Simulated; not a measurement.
# ZrGeS: the cell at several levels of theory, part 2 of 2

Plane waves. Earlier steps stand in the parts before.

## (3) r2SCAN: cell and atoms

It starts from the cell of step 2.

The input, input.yaml:

```yaml
crystal:
  lattice:
    - [3.653617589, 0.0, 0.0]
    - [0.0, 3.653617589, 0.0]
    - [0.0, 0.0, 8.0699713552]
  atoms:
    - { symbol: Zr, position: [0.0, 0.5, 0.2763376072] }
    - { symbol: Zr, position: [0.5, 0.0, 0.7236623928] }
    - { symbol: Ge, position: [0.0, 0.0, 0.0] }
    - { symbol: Ge, position: [0.5, 0.5, 0.0] }
    - { symbol: S, position: [0.0, 0.5, 0.6215845034] }
    - { symbol: S, position: [0.5, 0.0, 0.3784154966] }
kpoints:
  mp_grid: { grid: [6, 6, 4] }
hamiltonian:
  xc: r2scan
scf:
  occupations: { method: fermi_dirac, width: 0.02 }
relax:
  f_tol: 0.005
  cell: {}
```

Started as:

```bash
$ dft run input.yaml --threads 4 --pin off --max-ram 9216MiB --backend cpu --events-out ev --progress --plain --runs-dir out
```

Output:

```text
Warning: RAYON_NUM_THREADS=4 ignored (pool sized by the plan → 4); use --threads N
Engine: dft, x86_64-unknown-linux-gnu
Pseudopotentials: kind: paw
Pseudopotential: Zr, paw, valence charge 12, recommended cutoff 500 eV (meta_gga), Zr.paw
Pseudopotential: Ge, paw, valence charge 14, recommended cutoff 500 eV (meta_gga), Ge.paw
Pseudopotential: S, paw, valence charge 6, recommended cutoff 500 eV (meta_gga), S.paw
Functional definition: r2SCAN
  parameter k0 = 0.174
  parameter k1 = 0.065
  parameter a1 = 4.9479
  exchange = r2scan_x(k0 = k0, k1 = k1, a1 = a1)
  correlation = r2scan_c
Crystal: 6 atoms, lattice volume = 107.725 Å³
Basis set: ecut = 500 eV, 2725 PW (Γ), exchange–correlation on 108×108×240 points (64 copies of the dense FFT grid, shifted against one another)
Bands: 39, of which v1, the nominal top of the filled ones, is band 32 counted from 1 (31 counted from 0)
Symmetry: 16 space group operations
Space group: P4/nmm (ITA 129), of the structure as read, at distance tolerance 4.8e-5 Å
k-points: 30 of 144
Non-local potential: Zr, projectors of the file, l = 0: 3, l = 1: 2, l = 2: 2, l = 3: 2
Non-local potential: Ge, projectors of the file, l = 0: 2, l = 1: 2, l = 2: 3, l = 3: 1
Non-local potential: S, projectors of the file, l = 0: 2, l = 1: 2, l = 2: 2
PAW form: soft (Blöchl's): semilocal exchange-correlation on the pseudo side does not see the compensation charge
PAW frozen core: Zr, regenerated for the run's functional (the file was generated under x = pbe(κ = 0.804, μ = 0.2195149727645171), c = pbe(β = 0.06672455060314922))
PAW frozen core: Ge, regenerated for the run's functional (the file was generated under x = pbe(κ = 0.804, μ = 0.2195149727645171), c = pbe(β = 0.06672455060314922))
PAW frozen core: S, regenerated for the run's functional (the file was generated under x = pbe(κ = 0.804, μ = 0.2195149727645171), c = pbe(β = 0.06672455060314922))
PAW one-centre angular grid: Zr, 590 points (default); XC on 160 Gauss nodes
PAW one-centre angular grid: Ge, 590 points (default); XC on 160 Gauss nodes
PAW one-centre angular grid: S, 302 points (default); XC on 160 Gauss nodes
Initial density: superposition of atomic densities (neutral atoms: chi_scale 0, normalization atom), corrected by the library's trained network
Initial wavefunctions: pseudopotential atomic-orbital guess
Functional: x = r2scan, c = r2scan; τ floored in thin density (d = 2e-4 eV/Å³)
SCF iter   1: F=—  HF=-18815.254107 eV  |F-HF|=—  |Δ(HF+E_count)|=         —  Δρ=9.02e-3  dr2=1.37e-1  dr2_τ=3.48e-2  ethr=1.77e-3  ⟨swp⟩=6.5  Hψ=5045  notcnv=0
preconditioner: auto → Kerker (q_TF=auto, 2.502 Å⁻¹)  [metal: Δε(μ)=0.008 eV  Ē_g=8.286 eV  σ=0.020 eV  W_gap=0.10  n_scr=30 (ndim 8)  ℏωp=18.9 eV  f_vac=0.000  D(μ)=1.04/eV (n_scr^D=2)]
SCF iter   2: F=—  HF=-18815.381605 eV  |F-HF|=—  |Δ(HF+E_count)|=   1.27e-1  Δρ=4.97e-3  dr2=3.40e-2  dr2_τ=1.34e-3  ethr=2.13e-4  ⟨swp⟩=2.7  Hψ=2348  notcnv=0  defer=46
SCF iter   3: F=—  HF=-18815.381437 eV  |F-HF|=—  |Δ(HF+E_count)|=   1.69e-4  Δρ=1.77e-3  dr2=2.51e-3  dr2_τ=3.08e-4  ethr=5.32e-5  ⟨swp⟩=3.8  Hψ=2313  notcnv=0  defer=46
SCF iter   4: F=—  HF=-18815.381931 eV  |F-HF|=—  |Δ(HF+E_count)|=   4.94e-4  Δρ=6.45e-4  dr2=3.43e-4  dr2_τ=1.77e-5  ethr=3.92e-6  ⟨swp⟩=2.0  Hψ=1973  notcnv=0  defer=46
SCF iter   5: F=—  HF=-18815.382084 eV  |F-HF|=—  |Δ(HF+E_count)|=   1.53e-4  Δρ=1.65e-4  dr2=5.41e-5  dr2_τ=2.74e-6  ethr=5.35e-7  ⟨swp⟩=2.0  Hψ=2017  notcnv=0  defer=46
SCF iter   6: F=—  HF=-18815.382088 eV  |F-HF|=—  |Δ(HF+E_count)|=   4.16e-6  Δρ=4.34e-5  dr2=3.39e-6  dr2_τ=1.62e-7  ethr=8.45e-8  ⟨swp⟩=2.0  Hψ=1540  notcnv=0  defer=46
SCF iter   7: F=—  HF=-18815.382089 eV  |F-HF|=—  |Δ(HF+E_count)|=   7.78e-7  Δρ=1.39e-5  dr2=3.18e-7  dr2_τ=1.09e-8  ethr=5.30e-9  ⟨swp⟩=2.0  Hψ=1549  notcnv=0  defer=46
SCF iter   8: F=-18815.382089 eV  HF=-18815.382089 eV  |F-HF|=4.53e-9  |Δ(HF+E_count)|=   7.95e-8  Δρ=3.05e-6  dr2=1.81e-8  dr2_τ=4.98e-10  ethr=1.56e-10  ⟨swp⟩=4.0  Hψ=4176  notcnv=0
SCF 1 converged in 8 iterations: F = -18815.382089 eV  dr2 = 1.81e-8
relax step   1: F+E_penalty+E_count = -18815.38208886 eV  Δ(F+E_penalty+E_count) = +0.000e0 eV  max|allowed force component| = 1.818e-1 eV/Å  Δτ_max = 0.0000 Å  P = -1.044 GPa  Ω = 107.725 Å³  (8 SCF iters, dr2 threshold 1.00e-7 eV, accepted)
Crystal: 6 atoms, lattice volume = 105.435 Å³
Basis set: ecut = 500 eV, 2677 PW (Γ), exchange–correlation on 108×108×240 points (64 copies of the dense FFT grid, shifted against one another)
Initial density: handed on by an earlier stage of this run
Initial wavefunctions: those handed on with the density
iter 1 solved again at ethr=1.01e-4 eV; its pass at ethr=3.10e-3 eV (dr2=6.45e-2 eV) is discarded
SCF iter   1: F=—  HF=-18815.250246 eV  |F-HF|=—  |Δ(HF+E_count)|=         —  Δρ=3.48e-3  dr2=6.61e-2  dr2_τ=2.11e-1  ethr=1.01e-4  ⟨swp⟩=1.6  Hψ=5733  notcnv=0
preconditioner: auto → Resta (q_TF=auto, 2.510 Å⁻¹)  ε∞=6.4  [insulator: Δε(μ)=0.116 eV  Ē_g=8.262 eV  σ=0.020 eV  W_gap=0.88  n_scr=30 (ndim 8)  ℏωp=19.1 eV  f_vac=0.000  D(μ)=0.15/eV (n_scr^D=0)  ε∞_Penn≈6.4]
SCF iter   2: F=—  HF=-18815.360019 eV  |F-HF|=—  |Δ(HF+E_count)|=   1.10e-1  Δρ=1.80e-3  dr2=1.18e-2  dr2_τ=1.94e-4  ethr=1.01e-4  ⟨swp⟩=3.0  Hψ=2478  notcnv=0
SCF iter   3: F=—  HF=-18815.358462 eV  |F-HF|=—  |Δ(HF+E_count)|=   1.56e-3  Δρ=5.49e-4  dr2=3.27e-4  dr2_τ=3.37e-5  ethr=1.85e-5  ⟨swp⟩=2.7  Hψ=1715  notcnv=0
SCF iter   4: F=—  HF=-18815.358469 eV  |F-HF|=—  |Δ(HF+E_count)|=   6.85e-6  Δρ=2.23e-4  dr2=7.35e-5  dr2_τ=2.48e-6  ethr=5.11e-7  ⟨swp⟩=2.0  Hψ=1894  notcnv=0
SCF iter   5: F=—  HF=-18815.358470 eV  |F-HF|=—  |Δ(HF+E_count)|=   1.54e-6  Δρ=5.92e-5  dr2=6.52e-6  dr2_τ=4.33e-7  ethr=1.15e-7  ⟨swp⟩=2.0  Hψ=1893  notcnv=0
SCF iter   6: F=—  HF=-18815.358469 eV  |F-HF|=—  |Δ(HF+E_count)|=   7.44e-7  Δρ=2.53e-5  dr2=7.62e-7  dr2_τ=7.76e-8  ethr=1.02e-8  ⟨swp⟩=2.0  Hψ=1897  notcnv=0
SCF iter   7: F=-18815.358469 eV  HF=-18815.358469 eV  |F-HF|=7.43e-9  |Δ(HF+E_count)|=   4.23e-9  Δρ=8.11e-6  dr2=8.35e-8  dr2_τ=2.96e-9  ethr=9.37e-10  ⟨swp⟩=4.0  Hψ=3539  notcnv=0
SCF 2 converged in 7 iterations: F = -18815.358469 eV  dr2 = 8.35e-8
relax step   2: F+E_penalty+E_count = -18815.35846944 eV  Δ(F+E_penalty+E_count) = +2.362e-2 eV  max|allowed force component| = 5.416e-1 eV/Å  Δτ_max = 0.0408 Å  P = +2.114 GPa  Ω = 105.435 Å³  energy of the carried Pulay correction = +9.168e-4 eV  (7 SCF iters, dr2 threshold 6.00e-7 eV, rejected (line search))
Crystal: 6 atoms, lattice volume = 106.830 Å³
Basis set: ecut = 500 eV, 2709 PW (Γ), exchange–correlation on 108×108×240 points (64 copies of the dense FFT grid, shifted against one another)
iter 1 solved again at ethr=6.03e-5 eV; its pass at ethr=3.10e-3 eV (dr2=3.86e-2 eV) is discarded
SCF iter   1: F=—  HF=-18815.330110 eV  |F-HF|=—  |Δ(HF+E_count)|=         —  Δρ=2.67e-3  dr2=3.81e-2  dr2_τ=1.14e-1  ethr=6.03e-5  ⟨swp⟩=1.5  Hψ=5470  notcnv=0
automatic band count: iteration 1 solves 37 bands in place of 39: the levels show a gap, and the empty bands left out lie too high to hold charge; the band table lists the bands solved (type scf.n_extra_bands for more)
preconditioner: auto → Resta (q_TF=auto, 2.505 Å⁻¹)  ε∞=6.8  [insulator: Δε(μ)=0.096 eV  Ē_g=7.908 eV  σ=0.020 eV  W_gap=0.72  n_scr=30 (ndim 8)  ℏωp=19.0 eV  f_vac=0.000  D(μ)=0.57/eV (n_scr^D=2)  ε∞_Penn≈6.8]
SCF iter   2: F=—  HF=-18815.388287 eV  |F-HF|=—  |Δ(HF+E_count)|=   5.82e-2  Δρ=1.34e-3  dr2=7.08e-3  dr2_τ=1.07e-4  ethr=5.96e-5  ⟨swp⟩=3.0  Hψ=2319  notcnv=0
SCF iter   3: F=—  HF=-18815.387378 eV  |F-HF|=—  |Δ(HF+E_count)|=   9.09e-4  Δρ=4.36e-4  dr2=2.61e-4  dr2_τ=1.90e-5  ethr=1.11e-5  ⟨swp⟩=2.2  Hψ=1545  notcnv=0
SCF iter   4: F=—  HF=-18815.387356 eV  |F-HF|=—  |Δ(HF+E_count)|=   2.26e-5  Δρ=1.81e-4  dr2=4.94e-5  dr2_τ=3.12e-6  ethr=4.08e-7  ⟨swp⟩=2.2  Hψ=1565  notcnv=0
SCF iter   5: F=—  HF=-18815.387354 eV  |F-HF|=—  |Δ(HF+E_count)|=   2.08e-6  Δρ=3.39e-5  dr2=1.08e-6  dr2_τ=4.92e-7  ethr=7.72e-8  ⟨swp⟩=2.0  Hψ=1846  notcnv=0
SCF iter   6: F=—  HF=-18815.387354 eV  |F-HF|=—  |Δ(HF+E_count)|=   4.19e-7  Δρ=1.30e-5  dr2=2.99e-7  dr2_τ=6.02e-9  ethr=1.69e-9  ⟨swp⟩=2.0  Hψ=1831  notcnv=0
SCF iter   7: F=—  HF=-18815.387354 eV  |F-HF|=—  |Δ(HF+E_count)|=   6.07e-8  Δρ=6.07e-6  dr2=4.42e-8  dr2_τ=3.00e-9  ethr=4.67e-10  ⟨swp⟩=2.0  Hψ=1830  notcnv=0
SCF iter   8: F=—  HF=-18815.387354 eV  |F-HF|=—  |Δ(HF+E_count)|=   2.10e-8  Δρ=1.44e-6  dr2=2.09e-9  dr2_τ=7.02e-11  ethr=6.91e-11  ⟨swp⟩=2.0  Hψ=1829  notcnv=0
SCF iter   9: F=-18815.387354 eV  HF=-18815.387354 eV  |F-HF|=3.27e-11  |Δ(HF+E_count)|=   1.12e-9  Δρ=2.37e-7  dr2=4.92e-11  dr2_τ=3.86e-12  ethr=1.00e-12  ⟨swp⟩=3.3  Hψ=4961  notcnv=0
SCF 3 converged in 9 iterations: F = -18815.387354 eV  dr2 = 4.92e-11
relax step   3: F+E_penalty+E_count = -18815.38735405 eV  Δ(F+E_penalty+E_count) = -5.265e-3 eV  max|allowed force component| = 2.611e-2 eV/Å  Δτ_max = 0.0111 Å  P = +0.068 GPa  Ω = 106.830 Å³  energy of the carried Pulay correction = +3.560e-4 eV  (9 SCF iters, accepted)
Crystal: 6 atoms, lattice volume = 106.957 Å³
iter 1 solved again at ethr=2.72e-7 eV; its pass at ethr=3.10e-3 eV (dr2=1.74e-4 eV) is discarded
SCF iter   1: F=—  HF=-18815.386110 eV  |F-HF|=—  |Δ(HF+E_count)|=         —  Δρ=4.38e-4  dr2=1.72e-4  dr2_τ=1.75e-3  ethr=2.72e-7  ⟨swp⟩=2.3  Hψ=5374  notcnv=0
automatic band count: iteration 1 solves 37 bands in place of 39: the levels show a gap, and the empty bands left out lie too high to hold charge; the band table lists the bands solved (type scf.n_extra_bands for more)
preconditioner: auto → Resta (q_TF=auto, 2.504 Å⁻¹)  ε∞=6.8  [insulator: Δε(μ)=0.121 eV  Ē_g=7.890 eV  σ=0.020 eV  W_gap=0.74  n_scr=30 (ndim 8)  ℏωp=19.0 eV  f_vac=0.000  D(μ)=0.54/eV (n_scr^D=2)  ε∞_Penn≈6.8]
SCF iter   2: F=—  HF=-18815.387086 eV  |F-HF|=—  |Δ(HF+E_count)|=   9.76e-4  Δρ=2.47e-4  dr2=4.45e-5  dr2_τ=1.70e-6  ethr=2.69e-7  ⟨swp⟩=2.0  Hψ=2071  notcnv=0
SCF iter   3: F=—  HF=-18815.387095 eV  |F-HF|=—  |Δ(HF+E_count)|=   9.38e-6  Δρ=6.28e-5  dr2=4.00e-6  dr2_τ=4.21e-7  ethr=6.95e-8  ⟨swp⟩=2.0  Hψ=1366  notcnv=0
SCF iter   4: F=—  HF=-18815.387096 eV  |F-HF|=—  |Δ(HF+E_count)|=   1.27e-6  Δρ=2.20e-5  dr2=5.08e-7  dr2_τ=2.65e-8  ethr=6.25e-9  ⟨swp⟩=2.0  Hψ=1468  notcnv=0
SCF iter   5: F=-18815.387097 eV  HF=-18815.387097 eV  |F-HF|=1.94e-8  |Δ(HF+E_count)|=   2.81e-7  Δρ=6.16e-6  dr2=2.78e-8  dr2_τ=2.70e-9  ethr=1.05e-10  ⟨swp⟩=3.0  Hψ=4911  notcnv=0
SCF 4 converged in 5 iterations: F = -18815.387097 eV  dr2 = 2.78e-8
relax step   4: F+E_penalty+E_count = -18815.38709669 eV  Δ(F+E_penalty+E_count) = +2.574e-4 eV  max|allowed force component| = 5.487e-2 eV/Å  Δτ_max = 0.0081 Å  P = -0.044 GPa  Ω = 106.957 Å³  energy of the carried Pulay correction = +3.055e-4 eV  (5 SCF iters, dr2 threshold 6.71e-8 eV, rejected (line search))
Crystal: 6 atoms, lattice volume = 106.900 Å³
iter 1 solved again at ethr=9.13e-8 eV; its pass at ethr=3.10e-3 eV (dr2=5.85e-5 eV) is discarded
SCF iter   1: F=—  HF=-18815.387171 eV  |F-HF|=—  |Δ(HF+E_count)|=         —  Δρ=2.89e-4  dr2=5.64e-5  dr2_τ=5.85e-4  ethr=9.13e-8  ⟨swp⟩=2.8  Hψ=5316  notcnv=0
automatic band count: iteration 1 solves 37 bands in place of 39: the levels show a gap, and the empty bands left out lie too high to hold charge; the band table lists the bands solved (type scf.n_extra_bands for more)
preconditioner: auto → Resta (q_TF=auto, 2.505 Å⁻¹)  ε∞=6.8  [insulator: Δε(μ)=0.112 eV  Ē_g=7.890 eV  σ=0.020 eV  W_gap=0.73  n_scr=30 (ndim 8)  ℏωp=19.0 eV  f_vac=0.000  D(μ)=0.55/eV (n_scr^D=2)  ε∞_Penn≈6.8]
SCF iter   2: F=—  HF=-18815.387481 eV  |F-HF|=—  |Δ(HF+E_count)|=   3.09e-4  Δρ=1.65e-4  dr2=1.64e-5  dr2_τ=5.50e-7  ethr=8.81e-8  ⟨swp⟩=2.0  Hψ=2071  notcnv=0
SCF iter   3: F=—  HF=-18815.387484 eV  |F-HF|=—  |Δ(HF+E_count)|=   3.54e-6  Δρ=3.85e-5  dr2=1.53e-6  dr2_τ=1.18e-7  ethr=2.57e-8  ⟨swp⟩=2.0  Hψ=1364  notcnv=0
SCF iter   4: F=—  HF=-18815.387486 eV  |F-HF|=—  |Δ(HF+E_count)|=   1.07e-6  Δρ=1.27e-5  dr2=1.42e-7  dr2_τ=1.35e-8  ethr=2.40e-9  ⟨swp⟩=2.4  Hψ=1717  notcnv=0
SCF iter   5: F=—  HF=-18815.387486 eV  |F-HF|=—  |Δ(HF+E_count)|=   9.74e-8  Δρ=5.90e-6  dr2=2.98e-8  dr2_τ=1.82e-9  ethr=2.22e-10  ⟨swp⟩=2.0  Hψ=1948  notcnv=0
SCF iter   6: F=—  HF=-18815.387486 eV  |F-HF|=—  |Δ(HF+E_count)|=   1.72e-8  Δρ=1.87e-6  dr2=2.14e-9  dr2_τ=2.12e-10  ethr=4.65e-11  ⟨swp⟩=2.0  Hψ=1949  notcnv=0
SCF iter   7: F=—  HF=-18815.387486 eV  |F-HF|=—  |Δ(HF+E_count)|=   1.25e-9  Δρ=3.89e-7  dr2=1.52e-10  dr2_τ=1.56e-11  ethr=3.34e-12  ⟨swp⟩=2.0  Hψ=1951  notcnv=0
SCF iter   8: F=-18815.387486 eV  HF=-18815.387486 eV  |F-HF|=7.28e-12  |Δ(HF+E_count)|=  9.09e-11  Δρ=1.51e-7  dr2=2.82e-11  dr2_τ=1.11e-12  ethr=1.00e-12  ⟨swp⟩=4.1  Hψ=4124  notcnv=0
SCF 5 converged in 8 iterations: F = -18815.387486 eV  dr2 = 2.82e-11
relax step   5: F+E_penalty+E_count = -18815.38748564 eV  Δ(F+E_penalty+E_count) = -1.316e-4 eV  max|allowed force component| = 2.547e-3 eV/Å  Δτ_max = 0.0022 Å  P = +0.000 GPa  Ω = 106.900 Å³  energy of the carried Pulay correction = +3.282e-4 eV  (8 SCF iters, accepted)
Initial wavefunctions: pseudopotential atomic-orbital guess (no wavefunctions were taken with the density)
iter 1 solved again at ethr=1.68e-8 eV; its pass at ethr=3.10e-3 eV (dr2=1.08e-5 eV) is discarded
SCF iter   1: F=—  HF=-18815.387164 eV  |F-HF|=—  |Δ(HF+E_count)|=         —  Δρ=1.57e-5  dr2=2.79e-8  dr2_τ=2.78e-7  ethr=1.68e-8  ⟨swp⟩=3.3  Hψ=8467  notcnv=0
preconditioner: auto → Resta (q_TF=auto, 2.505 Å⁻¹)  ε∞=6.4  [insulator: Δε(μ)=0.113 eV  Ē_g=8.211 eV  σ=0.020 eV  W_gap=0.73  n_scr=30 (ndim 8)  ℏωp=19.0 eV  f_vac=0.000  D(μ)=0.55/eV (n_scr^D=2)  ε∞_Penn≈6.4]
SCF iter   2: F=—  HF=-18815.387164 eV  |F-HF|=—  |Δ(HF+E_count)|=   2.77e-7  Δρ=8.35e-6  dr2=1.09e-8  dr2_τ=1.14e-8  ethr=4.37e-11  ⟨swp⟩=2.1  Hψ=2133  notcnv=0
SCF iter   3: F=—  HF=-18815.387164 eV  |F-HF|=—  |Δ(HF+E_count)|=   1.71e-8  Δρ=2.13e-6  dr2=1.00e-9  dr2_τ=8.66e-10  ethr=1.70e-11  ⟨swp⟩=3.0  Hψ=2141  notcnv=0
SCF iter   4: F=-18815.387164 eV  HF=-18815.387164 eV  |F-HF|=1.09e-11  |Δ(HF+E_count)|=  7.06e-10  Δρ=2.57e-7  dr2=3.59e-11  dr2_τ=6.38e-12  ethr=1.00e-12  ⟨swp⟩=3.0  Hψ=5213  notcnv=0
SCF 6 converged in 4 iterations: F = -18815.387164 eV  dr2 = 3.59e-11
relax step   6: F+E_penalty+E_count = -18815.38716422 eV  Δ(F+E_penalty+E_count) = +3.214e-4 eV  max|allowed force component| = 2.546e-3 eV/Å  Δτ_max = 0.0000 Å  P = -0.001 GPa  Ω = 106.900 Å³  stress off target by 3.29e-2 GPa  SCF on the basis re-selected at this cell (its energy is not comparable with the rows above)  (4 SCF iters)
basis re-selected at this cell: Δ(F+E_penalty+E_count) = +3.214e-4 eV, ΔP = -0.001 GPa vs the last step (what re-selecting the basis moved, of the pressure what is left beyond the Pulay correction that the steps carried, after the strain that the cell walked since its last selection, with what the two solves' SCF thresholds leave and, on support functions, any second-order correction that the steps lacked; it is no measure of the basis error at this ecutwfc). This SCF's stress stands 3.29e-2 GPa from its target on what of the cell is left free (relax.cell.stress_tol is 5.00e-2 GPa) and its largest allowed force component is 2.55e-3 eV/Å (relax.f_tol is 5.00e-3 eV/Å): within both
SCF converged after 4 iterations
Free energy (F): -18815.387164 eV
Harris-Foulkes:  -18815.387164 eV  (|F-HF|=1.09e-11)
Internal energy: -18815.386490 eV  (E = F + TS)
E sigma→0 (E₀):  -18815.386827 eV
Entropy (-TS):   -0.000674 eV (-0.112 meV/atom)
Fermi energy:    13.404723 eV
--- Per-component energies (eV) ---
  E_band       = -372.042990
  E_kinetic    = 1106.024686
  E_local      = -6788.617801  (includes V_loc(G=0)·N_el)
  E_nonlocal   = 1053.177251
  E_hartree    = 2895.900361
  E_xc         = -638.549861
  E_vxc        = -753.460610  (∫ρ·V_xc dr)
  E_paw        = -11228.142062  (= ΣΔE_a)
  E_vpaw       = -821.793287  (= ΣTr[D̂ρ^β])
  E_aug_tail   = 0.000052  (compensation charges beyond the density's cutoff)
  E_vtau       = 40.825826  (kinetic-family band-sum trace: ∫τ·v_τ [+ j·A + Jᵃ·Aᵃ] dr)
  E_ewald      = -5212.458567
  E_core_change = -2.720548  (= ΣΔE_core)
  E_smearing   = -0.000674  (= −TS)
  E_closure    = 0.000000  (closes the sum)
  Σ components = -18815.387164   (vs F -18815.387164, Δ=0.00e0)
--- Forces (eV/Å), atoms counted from 1 ---
  atom   1  Zr    -0.00000000     0.00000000    -0.00103469
  atom   2  Zr     0.00000000     0.00000000     0.00103469
  atom   3  Ge    -0.00000000     0.00000000    -0.00000000
  atom   4  Ge     0.00000000     0.00000000     0.00000000
  atom   5  S      0.00000000     0.00000000    -0.00254572
  atom   6  S     -0.00000000     0.00000000     0.00254572
  max |Σ_I F_I| component: 8.67e-19 eV/Å
--- Stress (GPa, compression-positive) ---
        0.014534      -0.000000      -0.000000
       -0.000000       0.014534      -0.000000
       -0.000000      -0.000000      -0.032931
  P = ⅓ Tr σ = -0.0013 GPa (-0.013 kbar)
--- Relaxed structure (5 steps of the walk, 3 accepted, 1 SCFs on fresh bases) ---
  F+E_penalty+E_count = -18815.38716422 eV   max|allowed force component| = 2.546e-3 eV/Å   (the final SCF, on the basis selected at the relaxed cell)
  cell:  # Å, volume = 106.8998 Å³
    - [3.643257247600535, 0.0, 0.0]
    - [0.0, 3.643257247600535, 0.0]
    - [0.0, 0.0, 8.053736418334248]
  atoms:
    - { symbol: Zr, position: [4.547179086733277e-37, 0.49999999999999994, 0.2747717925137258] }
    - { symbol: Zr, position: [0.49999999999999994, -9.866520659892963e-38, 0.7252282074862743] }
    - { symbol: Ge, position: [4.547179086733277e-37, 1.0724478978144524e-37, -6.717509423294814e-21] }
    - { symbol: Ge, position: [0.49999999999999994, 0.49999999999999994, -6.717509423294814e-21] }
    - { symbol: S, position: [-2.0676795469862643e-36, 0.49999999999999994, 0.6219751574178768] }
    - { symbol: S, position: [0.49999999999999994, -3.5605270207439824e-37, 0.3780248425821232] }
```

Wall time 63 s (4 threads of Intel Xeon at 2.50GHz (Skylake/Cascade Lake), shared host); peak memory 0.73 GiB.

Ionic steps:

| step | energy change (meV/atom) | largest force (eV/Å) | pressure (GPa) | volume (Å³/atom) |
| --- | --- | --- | --- | --- |
| 1 | 0.0 | 0.1818 | -1.04 | 17.954 |
| 2* | 3.9 | 0.5416 | 2.11 | 17.573 |
| 3 | -0.9 | 0.0261 | 0.07 | 17.805 |
| 4* | -0.8 | 0.0549 | -0.04 | 17.826 |
| 5 | -0.9 | 0.0025 | 0.00 | 17.817 |
| 6 | -0.8 | 0.0025 | 0.00 | 17.817 |

A star marks a trial step that the optimiser took back.

Step 6 solves the same cell on a plane-wave basis chosen anew, so the energy can jump there without a move.

The table lists every geometry solved, with passes on a fresh basis, whose energies don't compare exactly with the rows above.

```
                       before   after   change
                a (Å)   3.654   3.643  -0.28 %
                c (Å)   8.070   8.054  -0.20 %
     volume (Å³/atom)  17.954  17.817  -0.77 %
shortest distance (Å)   2.583   2.576  -0.28 %
          space group  P4/nmm  P4/nmm     same
```

## (4) Results

What follows sums up all 2 parts.

| level | a (Å) | c (Å) | volume (Å³/atom) | space group | SCF geometries |
| --- | --- | --- | --- | --- | --- |
| PBE | 3.654 | 8.070 | 17.954 | P4/nmm | 7 |
| r2SCAN | 3.643 | 8.054 | 17.817 | P4/nmm | 6 |

**Reading.** The first relaxation changed the volume by +2.2 % from the start. r2SCAN gives the smallest cell and PBE the largest; they differ by 0.8 % in volume, a mean of 0.3 % in length.
